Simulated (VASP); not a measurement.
# Tc (Fm-3m) in VASP: further runs, part 2 of 2

VASP 6.6.1. Earlier steps stand in the parts before.

## (4) Optical spectrum, PW91+D4 (volume scaled by 0.8)

The input, INCAR:

```
PREC = Accurate
ENCUT = 500
EDIFF = 1E-6
ISMEAR = 2
SIGMA = 0.1
LREAL = False
LASPH = True
NELM = 80
ALGO = Fast
ISIF = 2
LWAVE = False
LCHARG = False
GGA = 91
IVDW = 13
VDW_S6 = 1.0
VDW_S8 = 0.77283111
VDW_A1 = 0.39581542
VDW_A2 = 4.93405761
LOPTICS = True
NBANDS = 28
NEDOS = 1000
CSHIFT = 0.05
```

The input, KPOINTS:

```
regular mesh
0
Gamma
  10 10 10
```

The input, POSCAR:

```
Tc
1.0
    0.0000000000      1.8102196451      1.8102196451
    1.8102196451      0.0000000000      1.8102196451
    1.8102196451      1.8102196451      0.0000000000
Tc
1
Cartesian
    0.0000000000      0.0000000000      0.0000000000
```

Potentials or basis: VASP PAW PBE potentials, release 64 (Tc).

The run is started by

```sh
$ cat potpaw_PBE.64/Tc/POTCAR > POTCAR
$ mpirun -np 1 vasp_std > vasp.out
```

OUTCAR:

```text
PREC = Accurate
   ENCUT = 500
   EDIFF = 1E-6
   ISMEAR = 2
   LREAL = False
   LASPH = True
   NELM = 80
   ISIF = 2
   GGA = 91
   IVDW = 13

 ion  position               nearest neighbor table
   1  0.000  0.000  0.000-

  LATTYP: Found a face centered cubic cell.
 ALAT       =     3.6204392902

  Lattice vectors:

 A1 = (   0.0000000000,   1.8102196451,   1.8102196451)
 A2 = (   1.8102196451,   0.0000000000,   1.8102196451)
 A3 = (   1.8102196451,   1.8102196451,   0.0000000000)

Analysis of symmetry for initial positions (statically):
=====================================================================
 Subroutine PRICEL returns:
 Original cell was already a primitive cell.

 Routine SETGRP: Setting up the symmetry group for a
 face centered cubic supercell.

 Subroutine GETGRP returns: Found 48 space group operations
 (whereof 48 operations were pure point group operations)
 out of a pool of 48 trial point group operations.

The static configuration has the point symmetry O_h .

Analysis of symmetry for dynamics (positions and initial velocities):
=====================================================================
 Subroutine PRICEL returns:
 Original cell was already a primitive cell.

 Routine SETGRP: Setting up the symmetry group for a
 face centered cubic supercell.

 Subroutine GETGRP returns: Found 48 space group operations
 (whereof 48 operations were pure point group operations)
 out of a pool of 48 trial point group operations.

The dynamic configuration has the point symmetry O_h .

 Subroutine INISYM returns: Found 48 space group operations
 (whereof 48 operations are pure point group operations),
 and found     1 'primitive' translations

----------------------------------------------------------------------------------------

                                     Primitive cell

  volume of cell :      11.8638

  direct lattice vectors                    reciprocal lattice vectors
     0.000000000  1.810219645  1.810219645    -0.276209576  0.276209576  0.276209576
     1.810219645  0.000000000  1.810219645     0.276209576 -0.276209576  0.276209576
     1.810219645  1.810219645  0.000000000     0.276209576  0.276209576 -0.276209576

  length of vectors
     2.560037173  2.560037173  2.560037173     0.478409019  0.478409019  0.478409019

  position of ions in fractional coordinates (direct lattice)
     0.000000000  0.000000000  0.000000000

  ion indices of the primitive-cell ions
[... 161 lines left out ...]
      7      30.7777      0.00000
      8      37.4395      0.00000
      9      37.4395      0.00000
     10      37.4395      0.00000
     11      42.2311      0.00000
     12      43.9056      0.00000
     13      45.7878      0.00000
     14      45.7878      0.00000
[... 689 lines left out ...]
      2      13.0048      2.00000
      3      13.2810      2.00000
      4      17.2057     -0.06832
      5      18.3249      0.00000
      6      24.0264      0.00000
      7      33.1234      0.00000
      8      35.8052      0.00000
      9      36.1871      0.00000
     10      40.9557      0.00000
     11      42.2318      0.00000
     12      44.1405      0.00000
     13      45.8077      0.00000
     14      45.8223      0.00000
     15      45.8404      0.00000

 [... further k-points ...]

 [bands above 15 left out]

------------------------ aborting loop because EDIFF is reached ----------------------------------------

  DFT-D4 for vdW energy calculation

  Edisp (eV):   -0.57500

  FORCE on cell =-STRESS in cart. coord.  units (eV):
  Direction    XX          YY          ZZ          XY          YZ          ZX
  --------------------------------------------------------------------------------------
  -------------------------------------------------------------------------------------
  Total       6.10488     6.10488     6.10488     0.00000    -0.00000     0.00000
  in kB     824.44976   824.44976   824.44976     0.00000    -0.00000     0.00000
  external pressure =      824.45 kB  Pullay stress =        0.00 kB

 VOLUME and BASIS-vectors are now :
 -----------------------------------------------------------------------------
  energy-cutoff  :      500.00
  volume of cell :       11.86
      direct lattice vectors                 reciprocal lattice vectors
     0.000000000  1.810219645  1.810219645    -0.276209576  0.276209576  0.276209576
     1.810219645  0.000000000  1.810219645     0.276209576 -0.276209576  0.276209576
     1.810219645  1.810219645  0.000000000     0.276209576  0.276209576 -0.276209576

 POSITION                                       TOTAL-FORCE (eV/Angst)
 -----------------------------------------------------------------------------------
      0.00000      0.00000      0.00000         0.000000      0.000000     -0.000000
 -----------------------------------------------------------------------------------
    total drift:                                0.000000     -0.000000     -0.000000

  FREE ENERGIE OF THE ION-ELECTRON SYSTEM (eV)
  ---------------------------------------------------
  free  energy   TOTEN  =       -10.2067092144 eV

  energy  without entropy=      -10.2046885058  energy(sigma->0) =      -10.20620404

 electrical conductivity sigma (Mega S m-1) (frequency dependency in vasprun.xml)
  --------------------------------------------------------------------------------------
       1.354       0.000      -0.000
       0.000       1.354      -0.000
       0.000      -0.000       1.354

  frequency dependent IMAGINARY DIELECTRIC FUNCTION (independent particle, no local field effects) density-density
     E(ev)      X         Y         Z        XY        YZ        ZX
  --------------------------------------------------------------------------------------------------------------
     0.00000     0.00000     0.00000     0.00000     0.00000     0.00000     0.00000
     1.03215    -0.76363    -0.76363    -0.76363    -0.00000    -0.00000     0.00000
     2.06431    43.19313    43.19313    43.19313    -0.00000     0.00000     0.00000
     3.09646    63.41420    63.41420    63.41420     0.00000     0.00000    -0.00000
     4.12862     8.28999     8.28999     8.28999     0.00000    -0.00000     0.00000
     5.16077     3.54051     3.54051     3.54051    -0.00000     0.00000    -0.00000
[... 92 lines left out ...]
   101.15114     0.00000     0.00000     0.00000    -0.00000     0.00000    -0.00000
   102.18329     0.00000     0.00000     0.00000    -0.00000     0.00000    -0.00000

  frequency dependent      REAL DIELECTRIC FUNCTION (independent particle, no local field effects) density-density
     E(ev)        X           Y           Z          XY          YZ          ZX
  --------------------------------------------------------------------------------------------------------------
     0.00000    29.27672    29.27672    29.27672    -0.00000    -0.00000     0.00000
     1.03215    30.42568    30.42568    30.42568    -0.00000    -0.00000     0.00000
     2.06431    10.60288    10.60288    10.60288    -0.00000     0.00000    -0.00000
     3.09646     1.82071     1.82071     1.82071     0.00000     0.00000    -0.00000
     4.12862     5.89234     5.89234     5.89234     0.00000     0.00000    -0.00000
     5.16077    -6.40659    -6.40659    -6.40659    -0.00000     0.00000    -0.00000
[... 92 lines left out ...]
   101.15114     0.88906     0.88906     0.88906     0.00000     0.00000     0.00000
   102.18329     0.89149     0.89149     0.89149     0.00000     0.00000     0.00000

  frequency dependent IMAGINARY DIELECTRIC FUNCTION (independent particle, no local field effects) current-current
     E(ev)      X         Y         Z        XY        YZ        ZX
  --------------------------------------------------------------------------------------------------------------
     0.00000     0.00018     0.00018     0.00018    -0.00000    -0.00000    -0.00000
     1.03215    -1.03033    -1.03033    -1.03033    -0.00000     0.00000    -0.00000
     2.06431    42.71844    42.71844    42.71844    -0.00000     0.00000    -0.00000
     3.09646    63.28691    63.28691    63.28691     0.00000     0.00000     0.00000
     4.12862     8.45992     8.45992     8.45992     0.00000     0.00000    -0.00000
     5.16077     3.52741     3.52741     3.52741     0.00000    -0.00000     0.00000
[... 92 lines left out ...]
   101.15114    -0.00000    -0.00000    -0.00000    -0.00000     0.00000     0.00000
   102.18329    -0.00000    -0.00000    -0.00000    -0.00000     0.00000     0.00000

  frequency dependent      REAL DIELECTRIC FUNCTION (independent particle, no local field effects) current-current
     E(ev)        X           Y           Z          XY          YZ          ZX
  --------------------------------------------------------------------------------------------------------------
     0.00000    29.30113    29.30113    29.30113     0.00000    -0.00000     0.00000
     1.03215    30.46219    30.46219    30.46219     0.00000    -0.00000     0.00000
     2.06431     8.72905     8.72905     8.72905     0.00000     0.00000     0.00000
     3.09646     0.06033     0.06033     0.06033    -0.00000     0.00000    -0.00000
     4.12862     5.62413     5.62413     5.62413    -0.00000    -0.00000    -0.00000
     5.16077    -6.52389    -6.52389    -6.52389    -0.00000     0.00000     0.00000
[... 92 lines left out ...]
   101.15114     0.88907     0.88907     0.88907    -0.00000    -0.00000    -0.00000
   102.18329     0.89149     0.89149     0.89149    -0.00000    -0.00000    -0.00000
```

OSZICAR:

```text
N       E                     dE             d eps       ncg     rms          rms(c)
DAV:   1     0.326155758666E+02    0.32616E+02   -0.22694E+03  2672   0.190E+02
DAV:   2    -0.890960021101E+01   -0.41525E+02   -0.37895E+02  3184   0.796E+01
DAV:   3    -0.102534760964E+02   -0.13439E+01   -0.13311E+01  3024   0.131E+01
DAV:   4    -0.102545272309E+02   -0.10511E-02   -0.10511E-02  2960   0.357E-01
DAV:   5    -0.102545274261E+02   -0.19519E-06   -0.19632E-06  2960   0.580E-03    0.220E+01
RMM:   6    -0.978803966813E+01    0.46649E+00   -0.29315E-02  2657   0.585E-01    0.983E+00
RMM:   7    -0.963725524216E+01    0.15078E+00   -0.17599E-02  2752   0.476E-01    0.449E-01
RMM:   8    -0.963387722102E+01    0.33780E-02   -0.66027E-04  3055   0.103E-01    0.410E-01
RMM:   9    -0.963188159084E+01    0.19956E-02   -0.63210E-04  3116   0.748E-02    0.624E-02
RMM:  10    -0.963178811617E+01    0.93475E-04   -0.11156E-05  3103   0.113E-02    0.340E-02
RMM:  11    -0.963171750164E+01    0.70615E-04   -0.11616E-06  3043   0.418E-03    0.555E-03
RMM:  12    -0.963171351717E+01    0.39845E-05   -0.12567E-07  2446   0.126E-03    0.163E-03
RMM:  13    -0.963171353921E+01   -0.22035E-07   -0.65496E-09  1814   0.323E-04
   1 F= -.10206709E+02 E0= -.10206204E+02  d E =-.202071E-02
 imaginary and real dielectric function
```

It took 28 s on 1 thread of Intel Xeon Platinum 8375C at 2.90GHz (Ice Lake), shared host; peak memory 0.14 GiB.

What came out:

```yaml
Free_energy: -10.2067 eV
Pressure: 82.4 GPa
Band_gap_on_the_k_mesh: none (metal or under the smearing width)
Dispersion_energy_per_atom: -0.575 eV
```

Levels at points of the mesh, in eV from the Fermi level:
| k point | band 1 | band 2 | band 3 | band 4 | band 5 | band 6 | band 7 | band 8 |
| --- | --- | --- | --- | --- | --- | --- | --- | --- |
| (0.00, 0.00, 0.00) | -8.24 | -2.43 | -2.43 | -2.43 | 1.08 | 1.08 | 13.70 | 20.36 |
| (0.50, 0.00, 0.00) | -6.90 | -2.68 | -2.68 | 1.92 | 3.82 | 3.82 | 13.50 | 13.93 |
| (0.50, 0.50, 0.00) | -7.71 | -7.02 | 3.78 | 4.62 | 4.62 | 5.08 | 14.51 | 14.51 |

Dielectric function (mean over the directions given):
```csv
energy (eV),real part,imaginary part
0.31,30.36,0.00
1.34,49.20,0.95
2.37,21.39,27.77
3.41,12.05,30.29
4.44,2.11,28.90
5.47,-6.89,10.63
6.50,-7.19,5.53
7.53,-2.18,5.31
8.57,-2.59,1.54
9.60,-2.24,2.36
10.63,0.11,0.35
11.66,0.94,4.11
12.70,1.25,0.36
13.73,4.11,0.05
14.76,1.01,3.72
15.79,3.26,4.19
16.82,1.95,10.96
17.86,1.70,3.94
18.89,-0.25,5.33
19.92,0.19,2.11
```

Caveat: spectra need much finer meshes, so this one isn't converged; independent-particle spectra lack excitons; the intraband (Drude) part of a metal's response may be missing; the PAW data sets were made with another functional, which shifts forces and pressure a little; pairwise dispersion overbinds metals, which lowers pressure and volume.
